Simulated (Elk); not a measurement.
## Dy: cell moment against volume per atom

Results calculated with Elk 11.2.3 patched, not measured. All-electron APW+lo DFT of a crystal at fixed atoms; charges and moments inside the muffin-tin spheres and between them, moments signed along the start.

Cell of the first row (space group Im-3m, No. 229):
```
cell vectors (Å)
  -1.9733     1.9733     1.9733
   1.9733    -1.9733     1.9733
   1.9733     1.9733    -1.9733
atoms (fractions of the cell vectors)
Dy  0.00000  0.00000  0.00000
```

Settings of every row: method all-electron APW+lo; functional PBE; relativity scalar; k mesh 12x12x12; filling fermi-dirac; smearing width 0.0272 eV; radius times cutoff 8; density cutoff 16 1/bohr; wave l max 10; potential l max 7; inner l max 3; radial mesh scale 2; empty states per atom 8; radial step 4; loop limit 120; seed field 0.5 atomic units; point nuclei yes; added local orbitals none.

Atom:
| element | start moment (sign of the seed field) | sphere radius (Å) |
| --- | --- | --- |
| Dy | 1 | 1.4817 |

Limits: a known weakness of the program can leave such a cell on a higher state; few empty states for spin; no spin-orbit coupling on heavy atoms; open f shell, the state may not be the lowest; the cell comes from a prototype or a list of computed structures and needn't be the stable phase.

| row | volume per atom (Å³) | cell moment (bohr magneton) | interstitial moment (bohr magneton) | interstitial charge (electrons) |
| --- | --- | --- | --- | --- |
| 1 | 30.738 | 4.45 | -0.004 | 1.781504 |
| 2 | 31.378 | 4.441 | -0.006 | 1.799669 |
| 3 | 32.018 | 4.43 | -0.008 | 1.816623 |
| 4 | 32.659 | ? | ? | ? |
| 5 | 33.299 | 4.411 | -0.012 | 1.847522 |

Question: what cell moment should row 4 give?

Worked fit of cell moment. Take t = volume per atom − 32, in Å³. The shown rows have t = -1.262, -0.622, 0.018, 1.299. Their means are -0.14175 and 4.433 bohr magneton; the sums about the means are S_tt = 3.587 and S_ty = -0.05506, whose ratio is the slope. Least squares give cell moment = 4.4308 − 0.01535 × t bohr magneton. The rows lie off it by 0.000, 0.001, -0.001, 0.000. The withheld row has t = 0.659, so the fit gives 4.4308 − 0.01535 × (0.659) = 4.421 bohr magneton.

The calculation gave 4.42 bohr magneton. The fit lies 0.001 bohr magneton (2.6 % of the column's range) above it, one unit of the last digit.

The other values of row 4: interstitial moment -0.01 bohr magneton; interstitial charge 1.832557 electrons.

Run times: 5 timed runs behind this took 63 s to 1.7 min of wall time each (median 63 s), on one thread (processor not recorded).
